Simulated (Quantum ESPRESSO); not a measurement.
# AlP (F-43m) in Quantum ESPRESSO: reference runs

Aim: a first look at AlP with PBEsol, on the cell as given.

Everything below comes from runs of Quantum ESPRESSO 7.5. Logs are shortened: lines on timing, memory, paths and dates and some standing lists are left out, and cuts for length are marked.

**The experiment to reproduce.**

A printed reference work, data compilation reports, for a bulk crystal of AlP at 4.2 K: band gap 2.505 eV (indirect).

How close the calculation comes is told below.

**1. The crystal as given**

The structure is cubic, space group F-43m (No. 216). The conventional cell has a = 5.451 Å, b = 5.451 Å, c = 5.451 Å, α = 90.00°, β = 90.00°, γ = 90.00°. P (site symmetry -43m) has 4 Al at 2.36 Å as nearest neighbours. Al (site symmetry -43m) is surrounded by 4 P at 2.36 Å.

**2. Single point, PBEsol**

The input, pw.in:

```
&CONTROL
  calculation = 'scf'
  prefix = 'pwscf'
  outdir = './tmp'
  pseudo_dir = './pseudo'
  tprnfor = .true.
  tstress = .true.
  disk_io = 'low'
/
&SYSTEM
  ibrav = 0
  nat = 2
  ntyp = 2
  ecutwfc = 45
  ecutrho = 360
  nbnd = 9
  occupations = 'smearing'
  smearing = 'fd'
  degauss = 0.00367493
/
&ELECTRONS
  conv_thr = 4d-10
  electron_maxstep = 120
  mixing_beta = 0.5
/
ATOMIC_SPECIES
P     30.9738 p_pbesol_v1.5.uspp.F.UPF
Al    26.9815 al_pbesol_v1.uspp.F.UPF
CELL_PARAMETERS angstrom
   0.0000000000    2.7255000000    2.7255000000
   2.7255000000    0.0000000000    2.7255000000
   2.7255000000    2.7255000000    0.0000000000
ATOMIC_POSITIONS crystal
P      0.7500000000    0.7500000000    0.7500000000
Al     0.0000000000    0.0000000000    0.0000000000
K_POINTS automatic
8 8 8 0 0 0
```

The input, pp_density.in:

```
&INPUTPP
  prefix = 'pwscf'
  outdir = './tmp'
  filplot = 'density.dat'
  plot_num = 0
/
&PLOT
  nfile = 1
  filepp(1) = 'density.dat'
  iflag = 3
  output_format = 6
  fileout = 'density.cube'
/
```

The input, pp_potential.in:

```
&INPUTPP
  prefix = 'pwscf'
  outdir = './tmp'
  filplot = 'potential.dat'
  plot_num = 11
/
&PLOT
  nfile = 1
  filepp(1) = 'potential.dat'
  iflag = 3
  output_format = 6
  fileout = 'potential.cube'
/
```

Potentials or basis: GBRV 1.5 PBEsol.

On the command line:

```
$ OMP_NUM_THREADS=1 mpirun -n 2 pw.x -nk 2 -in pw.in > pw.out
$ OMP_NUM_THREADS=1 mpirun -n 1 pp.x -in pp_density.in > pp_density.out
$ OMP_NUM_THREADS=1 mpirun -n 1 pp.x -in pp_potential.in > pp_potential.out
```

pw.out:

```text
This program is part of the open-source Quantum ESPRESSO suite
     for quantum simulation of materials; please cite
         "P. Giannozzi et al., J. Phys.:Condens. Matter 21 395502 (2009);
         "P. Giannozzi et al., J. Phys.:Condens. Matter 29 465901 (2017);
         "P. Giannozzi et al., J. Chem. Phys. 152 154105 (2020);
     in publications or presentations arising from this work. More details at

     Message from routine setup:
     using ibrav=0 with symmetry is DISCOURAGED, use correct ibrav instead

     K-points division:     npool     =       2
     Subspace diagonalization in iterative solution of the eigenvalue problem:
     a serial algorithm will be used

     G-vector sticks info
     --------------------
     sticks:   dense  smooth     PW     G-vecs:    dense   smooth      PW
     Sum        1303     661    199                31283    11113    1917

     Using Slab Decomposition

     bravais-lattice index     =            0
     lattice parameter (alat)  =       7.2838  a.u.
     unit-cell volume          =     273.2531 (a.u.)^3
     number of atoms/cell      =            2
     number of atomic types    =            2
     number of electrons       =         8.00
     number of Kohn-Sham states=            9
     kinetic-energy cutoff     =      45.0000  Ry
     charge density cutoff     =     360.0000  Ry
     scf convergence threshold =      4.0E-10
     mixing beta               =       0.5000
     number of iterations used =            8  plain     mixing
     Exchange-correlation= SLA  PW   PSX  PSC
                           (   1   4  10   8   0   0   0)

     celldm(1)=   7.283834  celldm(2)=   0.000000  celldm(3)=   0.000000
     celldm(4)=   0.000000  celldm(5)=   0.000000  celldm(6)=   0.000000

     crystal axes: (cart. coord. in units of alat)
               a(1) = (   0.000000   0.707107   0.707107 )
               a(2) = (   0.707107   0.000000   0.707107 )
               a(3) = (   0.707107   0.707107   0.000000 )

     reciprocal axes: (cart. coord. in units 2 pi/alat)
               b(1) = ( -0.707107  0.707107  0.707107 )
               b(2) = (  0.707107 -0.707107  0.707107 )
               b(3) = (  0.707107  0.707107 -0.707107 )

     PseudoPot. # 1 for P  read from file:
     p_pbesol_v1.5.uspp.F.UPF
     Pseudo is Ultrasoft + core correction, Zval =  5.0
     Generated by new atomic code, or converted to UPF format
     Using radial grid of  903 points,  6 beta functions with:
                l(1) =   0
                l(2) =   0
                l(3) =   1
                l(4) =   1
                l(5) =   2
                l(6) =   2
     Q(r) pseudized with  8 coefficients,  rinner =    1.300   1.300   1.300
                                                       1.300   1.300

     PseudoPot. # 2 for Al read from file:
     al_pbesol_v1.uspp.F.UPF
     Pseudo is Ultrasoft + core correction, Zval =  3.0
     Generated by new atomic code, or converted to UPF format
     Using radial grid of  893 points,  3 beta functions with:
                l(1) =   0
                l(2) =   1
                l(3) =   2
     Q(r) pseudized with  8 coefficients,  rinner =    0.900   0.900   0.900
                                                       0.900   0.900

     atomic species   valence    mass     pseudopotential
     P                 5.00    30.97380     P ( 1.00)
     Al                3.00    26.98150     Al( 1.00)

     24 Sym. Ops. (no inversion) found

   Cartesian axes

     site n.     atom                  positions (alat units)
         1        P      tau(   1) = (   1.0606602   1.0606602   1.0606602  )
         2        Al     tau(   2) = (   0.0000000   0.0000000   0.0000000  )

     number of k points=    29  Fermi-Dirac smearing, width (Ry)=  0.0037
                       cart. coord. in units 2pi/alat
        k(    1) = (   0.0000000   0.0000000   0.0000000), wk =   0.0039062
        k(    2) = (   0.0883883   0.0883883  -0.0883883), wk =   0.0312500
        k(    3) = (   0.1767767   0.1767767  -0.1767767), wk =   0.0312500
        k(    4) = (   0.2651650   0.2651650  -0.2651650), wk =   0.0312500
        k(    5) = (  -0.3535534  -0.3535534   0.3535534), wk =   0.0156250
        k(    6) = (   0.1767767   0.0000000   0.0000000), wk =   0.0234375
[... 21 lines left out ...]
        k(   28) = (  -0.7071068   0.1767767  -0.0000000), wk =   0.0468750
        k(   29) = (  -0.7071068   0.3535534   0.0000000), wk =   0.0234375

     Dense  grid:    31283 G-vectors     FFT dimensions: (  45,  45,  45)

     Smooth grid:    11113 G-vectors     FFT dimensions: (  32,  32,  32)

     Initial potential from superposition of free atoms

     starting charge       7.9975, renormalised to       8.0000
     Starting wfcs are    8 randomized atomic wfcs +    1 random wfcs

     Self-consistent Calculation

     iteration #  1     ecut=    45.00 Ry     beta= 0.50
     Davidson diagonalization with overlap
     ethr =  1.00E-02,  avg # of iterations =  5.8

     total energy              =     -22.21552204 Ry
     estimated scf accuracy    <       0.08824997 Ry

     iteration #  2     ecut=    45.00 Ry     beta= 0.50
     Davidson diagonalization with overlap
     ethr =  1.10E-03,  avg # of iterations =  1.4
[... 36 lines left out ...]
     total energy              =     -22.22735193 Ry
     estimated scf accuracy    <          1.7E-09 Ry

     iteration #  8     ecut=    45.00 Ry     beta= 0.50
     Davidson diagonalization with overlap
     ethr =  2.11E-11,  avg # of iterations =  2.6

     End of self-consistent calculation

          k = 0.0000 0.0000 0.0000 (  1411 PWs)   bands (ev):

    -6.5708   5.0089   5.0089   5.0089   8.2176   9.4966   9.4966   9.4966
    13.7938

          k = 0.0884 0.0884-0.0884 (  1405 PWs)   bands (ev):

    -6.3960   3.7592   4.8562   4.8562   8.6341   9.7835   9.7835  10.0251
    13.2877
[... 83 lines left out ...]
    -4.3216  -0.0941   2.3529   3.0064   6.9260   8.1912  14.2042  14.2636
    16.2329

          k = 0.0000-0.5303 0.5303 (  1392 PWs)   bands (ev):

    -4.2090  -0.0787   1.4956   3.2338   7.3169  10.0352  13.4074  13.6692
    14.2811

          k =-0.7071 0.0000 0.0000 (  1362 PWs)   bands (ev):

    -4.1795  -0.3690   2.8557   2.8557   6.4405   7.3634  15.9968  15.9968
    16.9454

          k = 0.3536 0.1768 0.0000 (  1389 PWs)   bands (ev):

    -5.4850   1.4639   3.0610   4.0704   8.7704   9.7604  10.3615  11.7584
    13.2840

          k =-0.2652-0.4419 0.6187 (  1393 PWs)   bands (ev):
[... 16 lines left out ...]
    -4.2702  -0.0068   1.7403   2.7901   8.2930  10.1740  11.4323  13.3108
    14.5059

          k = 0.0000-0.3536 0.5303 (  1394 PWs)   bands (ev):

    -4.3978   0.1293   1.5832   3.1239   8.7621  10.5479  11.1739  12.8846
    14.0371

          k =-0.7071 0.1768-0.0000 (  1390 PWs)   bands (ev):

    -4.1531  -0.1994   2.2923   2.4335   7.5437   8.5003  13.5846  13.9537
    16.1523

          k =-0.7071 0.3536 0.0000 (  1384 PWs)   bands (ev):

    -4.1260   0.0328   1.7548   2.1087   9.2344  10.8976  11.0409  11.3014
    16.2138

     the Fermi energy is     5.7342 ev

!    total energy              =     -22.22735193 Ry
     estimated scf accuracy    <          9.6E-12 Ry
     smearing contrib. (-TS)   =      -0.00000000 Ry
     internal energy E=F+TS    =     -22.22735193 Ry

     The total energy is F=E-TS. E is the sum of the following terms:
     one-electron contribution =       3.57068943 Ry
     hartree contribution      =       1.81954561 Ry
     xc contribution           =     -10.14887645 Ry
     ewald contribution        =     -17.46871052 Ry

     convergence has been achieved in   8 iterations

     Forces acting on atoms (cartesian axes, Ry/au):

     atom    1 type  1   force =     0.00000000    0.00000000    0.00000000
     atom    2 type  2   force =     0.00000000    0.00000000   -0.00000000

     Total force =     0.000000     Total SCF correction =     0.000000

     Computing stress (Cartesian axis) and pressure

          total   stress  (Ry/bohr**3)                   (kbar)     P=        8.14
   0.00005530  -0.00000000  -0.00000000            8.14       -0.00       -0.00
  -0.00000000   0.00005530  -0.00000000           -0.00        8.14       -0.00
  -0.00000000  -0.00000000   0.00005530           -0.00       -0.00        8.14

=------------------------------------------------------------------------------=
   JOB DONE.
=------------------------------------------------------------------------------=
```

pp_density.out:

```text
This program is part of the open-source Quantum ESPRESSO suite
     for quantum simulation of materials; please cite
         "P. Giannozzi et al., J. Phys.:Condens. Matter 21 395502 (2009);
         "P. Giannozzi et al., J. Phys.:Condens. Matter 29 465901 (2017);
         "P. Giannozzi et al., J. Chem. Phys. 152 154105 (2020);
     in publications or presentations arising from this work. More details at

     IMPORTANT: XC functional enforced from input :
     Exchange-correlation= PBESOL
                           (   1   4  10   8   0   0   0)
     Any further DFT definition will be discarded
     Please, verify this is what you really want

     G-vector sticks info
     --------------------
     sticks:   dense  smooth     PW     G-vecs:    dense   smooth      PW
     Sum        1303     661    199                31283    11113    1917

     Using Slab Decomposition

     Calling punch_plot, plot_num =   0
     Writing data to file  density.dat
     Reading data from file  density.dat

     Writing data to be plotted to file density.cube
     Plot Type: 3D                     Output format: Gaussian cube

=------------------------------------------------------------------------------=
   JOB DONE.
=------------------------------------------------------------------------------=
```

Run time: 6.4 s. Hardware: 2 MPI ranks of Arm Neoverse V2, shared host; peak memory 0.22 GiB.

What came out:

```yaml
Free_energy: -302.4185 eV
Pressure: 0.8 GPa
Band_gap_on_the_k_mesh: 1.43 eV, indirect (least direct gap 3.21 eV)
```

Levels at points of the mesh, in eV from the valence-band top:
| k point | band 1 | band 2 | band 3 | band 4 | band 5 | band 6 | band 7 | band 8 |
| --- | --- | --- | --- | --- | --- | --- | --- | --- |
| (0.00, 0.00, 0.00) | -11.58 | 0.00 | 0.00 | 0.00 | 3.21 | 4.49 | 4.49 | 4.49 |
| (0.00, 0.00, -0.50) | -9.86 | -5.63 | -0.78 | -0.78 | 2.72 | 4.74 | 4.74 | 8.09 |
| (0.00, -0.50, -0.50) | -9.19 | -5.38 | -2.15 | -2.15 | 1.43 | 2.35 | 10.99 | 10.99 |

**3. Comparison with measurements**

Step 2. Measured gap of AlP: 2.505 eV (indirect; 4.2 K; a printed reference work, data compilation). This calculation gives 1.43 eV (-1.07 eV). The value is that of PBEsol on a finite k mesh, which can miss the band edges, without temperature or zero-point motion. Semilocal functionals fall short of measured gaps as a rule.
